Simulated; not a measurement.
TaRu: the change of pressure with volume scale

Periodic Kohn-Sham DFT of a crystal at fixed atoms, scaled to volume_scale times the given cell; pressure positive in compression, energy less spherical unpolarised free atoms, largest_vzz the field gradient of largest size among the nuclei. The results are calculated, by an electronic-structure code.

The cell before it is scaled or strained (space group P4/mmm, No. 123):
```
CELL_PARAMETERS angstrom
3.05300 0.00000 0.00000
0.00000 3.05300 0.00000
0.00000 0.00000 3.38900
ATOMIC_POSITIONS crystal
Ta 0.50000 0.50000 0.50000
Ru 0.00000 0.00000 0.00000
```

Settings of every row: method frozen-core PAW; functional PBE; relativity scalar; k mesh 11x11x10; filling fermi-dirac; smearing width 0.05 eV; wave cutoff 420 eV; paw set soft_2.

Atom start moment: 0 on all atoms.

Limits: field gradient without spin-orbit coupling on heavy atoms; no gap: field gradients move with the k mesh; no spin-orbit coupling on heavy atoms.

| row | volume scale | V (Å³/atom) | pressure (GPa) | largest V_zz (1e21 V/m^2) |
| --- | --- | --- | --- | --- |
| 1 | 0.9405 | 14.854 | 21.933 | 3.295 |
| 2 | 0.98 | 15.478 | ? | ? |
| 3 | 1 | 15.794 | 3.352 | 1.846 |
| 4 | 1.02 | 16.11 | -1.711 | 2.038 |
| 5 | 1.06 | 16.742 | -10.386 | 2.284 |

Question: what pressure should row 2 give?

Worked fit of pressure. Take u = (V_r/V)^(2/3) − 1 with V_r = 15.952 Å³ an atom, which is twice the finite (Eulerian) strain; such expansions in the strain, on which the Birch-Murnaghan equation of state is built, carry the rest volume and the bulk modulus. The shown rows have u = 0.04869, 0.00666, -0.00655, -0.03171. Least squares give pressure = 0.7534 + 384.259 × u + 1041.57 × u² GPa; a straight line predicts inner rows, each left out in turn, worse (root mean square 1.1 against 0.015 GPa). The rows lie off it by 0.001, -0.007, 0.008, -0.002 (root mean square 0.0054 GPa). The pressure vanishes at u = -0.0020, or V = 16 Å³ an atom, and there the bulk modulus at fixed shape and fractions is B = −V dP/dV = (2/3)(1 + u) dP/du = 253 GPa. Letting shape and atoms relax would as a rule lower it, by much in layered, chain or molecular crystals. The withheld row has u = 0.02031, so the fit gives 0.7534 + 384.259 × (0.02031) + 1041.57 × (0.02031)² = 8.987 GPa.

The calculation gave 8.968 GPa. The fit lies 0.019 GPa (0.059 % of the column's range) above it; its largest miss of a shown row is 0.008 GPa.

The other values of row 2: largest V_zz 2.311 1e21 V/m^2.

Cost: 5 timed runs behind this (inputs of 2 atoms) needed 6.9 to 27 s of wall time each (median 7.3 s), on one thread of Arm Neoverse V1. Launch command: `dft run input.yaml --threads 1 --pin off --max-ram 2048MiB --backend cpu --events-out ev --progress --plain --runs-dir out`. The hosts were shared, so the times are rough. The program was a development build.
